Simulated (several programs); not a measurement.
**What each method gives for Ca₄As₂O (I4/mmm)**

A 7-atom cell of Ca₄As₂O (I4/mmm) from a materials database, relaxed with r2SCAN in the unnamed code, was computed with several methods. It is tetragonal, I4/mmm (No. 139); a = 4.534 Å, c = 15.391 Å in the conventional setting, 22.60 Å³ an atom. Ca has 1 O at 2.64 Å and 5 As at 2.95–3.25 Å; Ca has 2 O at 2.27 Å and 4 As at 3.10 Å; As has 9 Ca at 2.95–3.25 Å; O has 6 Ca at 2.27–2.64 Å. Calculated for a static, non-magnetic cell.

```yaml
crystal:
  lattice:
    - [-2.26702, 2.26702, 7.69560]
    - [2.26702, -2.26702, 7.69560]
    - [2.26702, 2.26702, -7.69560]
  atoms:
    - { symbol: Ca, position: [0.67126, 0.67126, 0.00000] }
    - { symbol: Ca, position: [0.32874, 0.32874, 0.00000] }
    - { symbol: Ca, position: [0.00000, 0.50000, 0.50000] }
    - { symbol: Ca, position: [0.50000, 0.00000, 0.50000] }
    - { symbol: As, position: [0.86297, 0.86297, 0.00000] }
    - { symbol: As, position: [0.13703, 0.13703, 0.00000] }
    - { symbol: O, position: [0.50000, 0.50000, 0.00000] }
```

Gaps and times are for a single point on this cell; volume and bulk modulus come from each method's own relaxation or energy curve at fixed shape, which is too stiff where a cell has free coordinates or axes. Times are rough, from shared hosts (Arm Neoverse V1). A dagger marks a closed or tiny gap in a crystal that DFT finds insulating: a failure of the method or a wrong SCF state. A double dagger marks a value from a curve with shape and coordinates held. PM6 (MOPAC), PM7 (MOPAC), GFN1-xTB (tblite), GFN2-xTB (tblite) treat a cluster of cells at its zone centre, which samples few k points: where these miss a band edge, the gap comes out too large for that reason alone. Gaps from k meshes are read at a limited set of points (mesh, symmetry points, PBE's band edges), so each method's own least gap may be somewhat smaller. xTB and the PM methods were fitted mostly to molecules, and can miss a solid's gap by electronvolts. Minimal bases can be far off for gaps. Times of the plane-wave rungs are withheld (a dash), since they come from other jobs, hosts and meshes; the meshes of hybrids and Hartree-Fock don't converge their gaps to the digits shown. d marks a direct gap, i an indirect one (no mark: not told apart), a dash a value that wasn't computed or didn't pass its checks.

| method | kind | gap (eV) | own volume (Å³/atom) | bulk modulus (GPa) | atoms computed | processor time |
| --- | --- | --- | --- | --- | --- | --- |
| light PBE (260 eV, its own mesh) | light plane-wave | 1.21 i | – | – | 7 | 4.3 s |
| GFN1-xTB (tblite) | tight binding | 0.15† | 21.45‡ | 55‡ | cluster | – |
| GFN2-xTB (tblite) | tight binding | 0.05† | – | – | cluster | – |
| PM6 (MOPAC) | semi-empirical | 2.91 | – | – | cluster | – |
| PBE | semilocal | 1.19 i | 22.97 | 57‡ | 7 | – |
| PM7 (MOPAC) | semi-empirical | 2.49 | – | – | cluster | – |
| r2SCAN | semilocal | 1.58 i | 22.60 | 63‡ | 7 | – |
| PBE/SZV (CP2K) | small basis | 0.78 d | – | – | 7 | – |
| PBE/DZVP (CP2K) | small basis | 1.18 i | 23.34‡ | 56‡ | 7 | – |
| PBE+SOC | semilocal | 1.12 i | – | – | 7 | – |
| HSE06 | hybrid | 1.95 i | – | – | 7 | – |
| PBE0 | hybrid | 2.60 i | – | – | 7 | – |

Against HSE06 (1.95 eV) and with closed or daggered gaps left aside, the nearest gap at the points sampled is that of r2SCAN (-0.36 eV) and the farthest that of PBE/SZV (CP2K) (-1.16 eV). HSE06 is only a yardstick of convenience, and nearness to it can be luck.

Volumes against r2SCAN's: PBE +1.6 %.

Runs without a result: GLLB-SC (GPAW) (single point, out of time).

Only the rows marked +SOC include spin-orbit coupling.
